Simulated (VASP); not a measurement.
# Si2N2O (Cmc2_1) in VASP: notebook, part 2 of 2

VASP 6.6.1. Earlier steps stand in the parts before.

## 3. Band structure, LDA

POSCAR

```
Si2N2O                                  
1.0
    4.4645706415     -2.7598565097      0.0000000000
    4.4645706415      2.7598565097      0.0000000000
    0.0000000000      0.0000000000      4.8669828722
  Si              N               O             
     4     4     2
Direct
     0.0260604783167670    0.3275072258990752    0.2710152116966925
     0.9739395216832329    0.6724927741009249    0.7710152116966926
     0.3275072258990752    0.0260604783167670    0.7710152116966926
     0.6724927741009249    0.9739395216832329    0.2710152116966925
     0.0946769391263338    0.3424890553361676    0.6159670330452961
     0.9053230608736662    0.6575109446638324    0.1159670330452960
     0.3424890553361676    0.0946769391263338    0.1159670330452960
     0.6575109446638324    0.9053230608736662    0.6159670330452961
     0.7891731649789019    0.2108268350210982    0.2187565205160339
     0.2108268350210982    0.7891731649789019    0.7187565205160340
```

INCAR.step1

```
SYSTEM = Si2N2O
PREC     = Accurate       ! precision mode
ENCUT    = 450            ! plane-wave cutoff, eV
EDIFF    = 1E-6           ! SCF threshold, eV
ISMEAR   = 0              ! smearing method
SIGMA    = 0.02           ! smearing width, eV
LREAL    = .False.        ! projectors in reciprocal space
LASPH    = .True.         ! aspherical terms in the spheres
NELM     = 120            ! most SCF steps
ALGO     = Normal         ! electronic algorithm
ISIF     = 2              ! what is computed and relaxed
LWAVE    = .False.        ! write WAVECAR
LCHARG   = .True.         ! write CHGCAR
GGA      = CA             ! functional
NBANDS   = 35             ! bands
KPAR     = 4
```

KPOINTS.step1

```
Automatic mesh
0
Gamma
  8 8 8
  0 0 0
```

INCAR.step2

```
SYSTEM = Si2N2O
PREC     = Accurate       ! precision mode
ENCUT    = 450            ! plane-wave cutoff, eV
EDIFF    = 1E-6           ! SCF threshold, eV
ISMEAR   = 0              ! smearing method
SIGMA    = 0.05           ! smearing width, eV
LREAL    = .False.        ! projectors in reciprocal space
LASPH    = .True.         ! aspherical terms in the spheres
NELM     = 120            ! most SCF steps
ALGO     = Normal         ! electronic algorithm
ISIF     = 2              ! what is computed and relaxed
LWAVE    = .False.        ! write WAVECAR
LCHARG   = .False.        ! write CHGCAR
GGA      = CA             ! functional
NBANDS   = 35             ! bands
KPAR     = 4            
ICHARG   = 11             ! starting density
```

KPOINTS.step2

```
path GXSRAZGYX1A1TY,ZT
15
line-mode
reciprocal
 0.0000000000  0.0000000000  0.0000000000  G
 0.3458382174 -0.3458382174  0.0000000000  X

 0.3458382174 -0.3458382174  0.0000000000  X
 0.0000000000 -0.5000000000  0.0000000000  S

 0.0000000000 -0.5000000000  0.0000000000  S
 0.0000000000 -0.5000000000 -0.5000000000  R

 0.0000000000 -0.5000000000 -0.5000000000  R
 0.3458382174 -0.3458382174 -0.5000000000  A

 0.3458382174 -0.3458382174 -0.5000000000  A
 0.0000000000  0.0000000000 -0.5000000000  Z

 0.0000000000  0.0000000000 -0.5000000000  Z
 0.0000000000  0.0000000000  0.0000000000  G

 0.0000000000  0.0000000000  0.0000000000  G
-0.5000000000 -0.5000000000  0.0000000000  Y

-0.5000000000 -0.5000000000  0.0000000000  Y
-0.3458382174 -0.6541617826  0.0000000000  X1

-0.3458382174 -0.6541617826  0.0000000000  X1
-0.3458382174 -0.6541617826 -0.5000000000  A1

-0.3458382174 -0.6541617826 -0.5000000000  A1
-0.5000000000 -0.5000000000 -0.5000000000  T

-0.5000000000 -0.5000000000 -0.5000000000  T
-0.5000000000 -0.5000000000  0.0000000000  Y

 0.0000000000  0.0000000000 -0.5000000000  Z
-0.5000000000 -0.5000000000 -0.5000000000  T
```

Potentials or basis: VASP PAW LDA potentials, release 64 (Si, N, O).

Run with:

```console
> cat potpaw_LDA.64/Si/POTCAR potpaw_LDA.64/N/POTCAR potpaw_LDA.64/O/POTCAR > POTCAR
> cp INCAR.step1 INCAR
> cp KPOINTS.step1 KPOINTS
> mpirun -np 4 vasp_std > vasp.out
> cp INCAR.step2 INCAR
> cp KPOINTS.step2 KPOINTS
> mpirun -np 4 vasp_std > vasp.out
```

OUTCAR:

```text
SYSTEM = Si2N2O
   PREC = Accurate
   ENCUT = 450
   EDIFF = 1E-6
   ISMEAR = 0
   LREAL = .False.
   LASPH = .True.
   NELM = 120
   ISIF = 2
   GGA = CA
   ICHARG = 11

 ion  position               nearest neighbor table
   1  0.026  0.328  0.271-   9 1.63   5 1.73   6 1.73   7 1.73   3 2.95   3 2.95   2 2.97   2 2.97
                             4 3.05   4 3.05
   2  0.974  0.672  0.771-  10 1.63   6 1.73   5 1.73   8 1.73   4 2.95   4 2.95   1 2.97   1 2.97
                             3 3.05   3 3.05
   3  0.328  0.026  0.771-  10 1.63   7 1.73   8 1.73   5 1.73   1 2.95   1 2.95   4 2.97   4 2.97
                             2 3.05   2 3.05
   4  0.672  0.974  0.271-   9 1.63   8 1.73   7 1.73   6 1.73   2 2.95   2 2.95   3 2.97   3 2.97
                             1 3.05   1 3.05
   5  0.095  0.342  0.616-   1 1.73   2 1.73   3 1.73
   6  0.905  0.658  0.116-   2 1.73   1 1.73   4 1.73
   7  0.342  0.095  0.116-   3 1.73   4 1.73   1 1.73
   8  0.658  0.905  0.616-   4 1.73   3 1.73   2 1.73
   9  0.789  0.211  0.219-   1 1.63   4 1.63
  10  0.211  0.789  0.719-   2 1.63   3 1.63

  LATTYP: Found a base centered orthorhombic cell.
 ALAT       =     5.5197130194
 B/A-ratio  =     1.6176821606
 C/A-ratio  =     0.8817456370

  Lattice vectors:

 A1 = (  -4.4645706415,  -2.7598565097,   0.0000000000)
 A2 = (   4.4645706415,  -2.7598565097,   0.0000000000)
 A3 = (   0.0000000000,   0.0000000000,   4.8669828722)

Analysis of symmetry for initial positions (statically):
=====================================================================
 Subroutine PRICEL returns:
 Original cell was already a primitive cell.

 Routine SETGRP: Setting up the symmetry group for a
 base centered orthorhombic supercell.

 Subroutine GETGRP returns: Found  4 space group operations
 (whereof  2 operations were pure point group operations)
 out of a pool of  8 trial point group operations.

The static configuration has the point symmetry C_1h.
 The point group associated with its full space group is C_2v.

Analysis of symmetry for dynamics (positions and initial velocities):
=====================================================================
 Subroutine PRICEL returns:
[... 149 lines left out ...]
   AEXX    =    0.0000 exact exchange contribution
   IVDW    =     0    specifies the selected vdW correction
   LEPSILON=     F    determine dielectric tensor
   LRPA    =     F    only Hartree local field effects (RPA)
 non-spin polarized calculation
 Gauss-broadening in eV      SIGMA  =   0.05
  energy-cutoff  :      450.00
  volume of cell :      119.94
 maximum number of plane-waves:      2640

 number of electron      47.9999993 magnetization

 Free energy of the ion-electron system (eV)
  ---------------------------------------------------
  ext. energy  EPLUGINS =         0.00000000
  ---------------------------------------------------
  free energy    TOTEN  =       -89.47625795 eV

  energy without entropy =      -89.47625795  energy(sigma->0) =      -89.47625795

 E-fermi :   4.0275     XC(G=0): -10.2001

 val. band max:        3.7856250245   @ k =   0.0000   0.0000   0.0000
 cond. band min:       8.6493509427   @ k =   0.0000   0.0000   0.0000
 fundamental gap:      4.8637259182
 Fermi energy:         4.0275338173

 k-point     1 :       0.0000    0.0000    0.0000
  band No.  band energies     occupation
      1     -15.3225      2.00000
      2     -14.7922      2.00000
      3     -12.2179      2.00000
      4     -10.4946      2.00000
      5     -10.3164      2.00000
      6     -10.2282      2.00000
[... 901 lines left out ...]
     34      13.1281      0.00000
     35      13.6154      0.00000

 [... further k-points ...]
[... 5 lines left out ...]
  --------------------------------------------------------------------------------------
  -------------------------------------------------------------------------------------
  Total       -3.9016534     -4.2487205     -4.1403816      0.0000000      0.0000000      0.0000000
  in kB      -52.1198621    -56.7561241    -55.3088888      0.0000000      0.0000000      0.0000000
  external PRESSURE =     -54.7282917 kB  Pullay stress =       0.0000000 kB

 VOLUME and BASIS-vectors are now :
 -----------------------------------------------------------------------------
  energy-cutoff  :      450.00
  volume of cell :      119.94
      direct lattice vectors                 reciprocal lattice vectors
     4.464570641 -2.759856510  0.000000000     0.111992852 -0.181168839  0.000000000
     4.464570641  2.759856510  0.000000000     0.111992852  0.181168839  0.000000000
     0.000000000  0.000000000  4.866982872     0.000000000  0.000000000  0.205466102

 POSITION                                       TOTAL-FORCE (eV/Angst)
 -----------------------------------------------------------------------------------
      1.57853      0.83195      1.31903        -0.025685     -0.091511     -0.033079
      7.35061     -0.83195      3.75252         0.025685      0.091511     -0.033079
      1.57853     -0.83195      3.75252        -0.025685      0.091511     -0.033079
      7.35061      0.83195      1.31903         0.025685     -0.091511     -0.033079
      1.95176      0.68393      2.99790        -0.091145     -0.189889      0.087538
      6.97738     -0.68393      0.56441         0.091145      0.189889      0.087538
      1.95176     -0.68393      0.56441        -0.091145      0.189889      0.087538
      6.97738      0.68393      2.99790         0.091145     -0.189889      0.087538
      4.46457     -1.59615      1.06468        -0.000000     -0.309167     -0.108919
      4.46457      1.59615      3.49818        -0.000000      0.309167     -0.108919
 -----------------------------------------------------------------------------------
    total drift:                                0.000001      0.000000      0.018912

  FREE ENERGIE OF THE ION-ELECTRON SYSTEM (eV)
  ---------------------------------------------------
  free  energy   TOTEN  =       -89.4762579508 eV

  energy  without entropy=      -89.4762579508  energy(sigma->0) =      -89.47625795
```

OUTCAR.step1:

```text
SYSTEM = Si2N2O
   PREC = Accurate
   ENCUT = 450
   EDIFF = 1E-6
   ISMEAR = 0
   LREAL = .False.
   LASPH = .True.
   NELM = 120
[... 1172 lines left out ...]
      6.97738      0.68393      2.99790        -0.024905     -0.026603     -0.034732
      4.46457     -1.59615      1.06468         0.000000     -0.164323      0.098839
      4.46457      1.59615      3.49818         0.000000      0.164323      0.098839
 -----------------------------------------------------------------------------------
    total drift:                                0.000001      0.000000     -0.000776

  FREE ENERGIE OF THE ION-ELECTRON SYSTEM (eV)
  ---------------------------------------------------
  free  energy   TOTEN  =       -89.4187744347 eV

  energy  without entropy=      -89.4187744347  energy(sigma->0) =      -89.41877443
```

OSZICAR.step1:

```text
N       E                     dE             d eps       ncg     rms          rms(c)
DAV:   1     0.203787307554E+03    0.20379E+03   -0.22079E+04  7350   0.112E+03
DAV:   2    -0.857524733595E+02   -0.28954E+03   -0.27834E+03  9590   0.259E+02
DAV:   3    -0.101677997715E+03   -0.15926E+02   -0.15840E+02  9617   0.640E+01
DAV:   4    -0.101879999024E+03   -0.20200E+00   -0.20164E+00  9364   0.792E+00
DAV:   5    -0.101884063550E+03   -0.40645E-02   -0.40618E-02  9315   0.110E+00    0.257E+01
DAV:   6    -0.897431400533E+02    0.12141E+02   -0.42208E+01  8722   0.304E+01    0.126E+01
DAV:   7    -0.895572376236E+02    0.18590E+00   -0.20146E+00  9636   0.609E+00    0.505E+00
DAV:   8    -0.894418447194E+02    0.11539E+00   -0.11065E-01  8931   0.181E+00    0.200E+00
DAV:   9    -0.894184228438E+02    0.23422E-01   -0.28859E-02  9428   0.992E-01    0.288E-01
DAV:  10    -0.894187054278E+02   -0.28258E-03   -0.32063E-03  9048   0.367E-01    0.155E-01
DAV:  11    -0.894187286167E+02   -0.23189E-04   -0.45971E-04  8908   0.130E-01    0.734E-02
DAV:  12    -0.894187754956E+02   -0.46879E-04   -0.16667E-04  8494   0.677E-02    0.142E-02
DAV:  13    -0.894187742254E+02    0.12702E-05   -0.25292E-05  9364   0.384E-02    0.757E-03
DAV:  14    -0.894187744347E+02   -0.20934E-06   -0.71078E-06  8353   0.142E-02
   1 F= -.89418774E+02 E0= -.89418774E+02  d E =-.391903E-18
```

It took 2.1 min on 4 MPI ranks of Intel Xeon Platinum 8488C (Sapphire Rapids), shared host; peak memory 0.5 GiB.

What came out:

| Item | Value |
| --- | --- |
| Band gap on the k mesh | 4.86 eV, direct |
| Band gap along the path | 4.86 eV, direct |

Levels at the corners of the path, in eV from the valence-band top:
```
point  band 22  band 23  band 24  band 25  band 26  band 27
    Γ    -1.06    -0.86     0.00     4.86     6.28     6.29
    X    -1.10    -0.70    -0.54     6.35     6.69     7.06
    X    -1.10    -0.70    -0.54     6.35     6.69     7.06
    S    -1.31    -0.72    -0.42     6.65     6.67     6.84
    S    -1.31    -0.72    -0.42     6.65     6.67     6.84
    R    -1.48    -0.70    -0.70     6.66     6.66     6.78
    R    -1.48    -0.70    -0.70     6.66     6.66     6.78
    A    -1.32    -1.03    -1.03     6.44     6.44     6.88
    A    -1.32    -1.03    -1.03     6.44     6.44     6.88
    Z    -1.47    -0.22    -0.22     5.66     5.66     6.22
    Z    -1.47    -0.22    -0.22     5.66     5.66     6.22
    Γ    -1.06    -0.86     0.00     4.86     6.28     6.29
    Γ    -1.06    -0.86     0.00     4.86     6.28     6.29
    Y    -0.99    -0.48    -0.25     6.18     6.44     6.93
    Y    -0.99    -0.48    -0.25     6.18     6.44     6.93
   X1    -1.10    -0.70    -0.54     6.35     6.69     7.06
   X1    -1.10    -0.70    -0.54     6.35     6.69     7.06
   A1    -1.32    -1.03    -1.03     6.44     6.44     6.88
   A1    -1.32    -1.03    -1.03     6.44     6.44     6.88
    T    -1.59    -0.64    -0.64     5.91     5.91     6.80
    T    -1.59    -0.64    -0.64     5.91     5.91     6.80
    Y    -0.99    -0.48    -0.25     6.18     6.44     6.93
    Z    -1.47    -0.22    -0.22     5.66     5.66     6.22
    T    -1.59    -0.64    -0.64     5.91     5.91     6.80
```

Caveat: the cutoff is under 1.25 times the usual one of these potentials, so pressure, stress and relaxed cells hold a basis-set (Pulay) error; the log is that of the step along the path at fixed density, whose energy, stress, charges and moments have no meaning. Expect the measured gap to be larger: semilocal functionals such as LDA lack the derivative discontinuity.
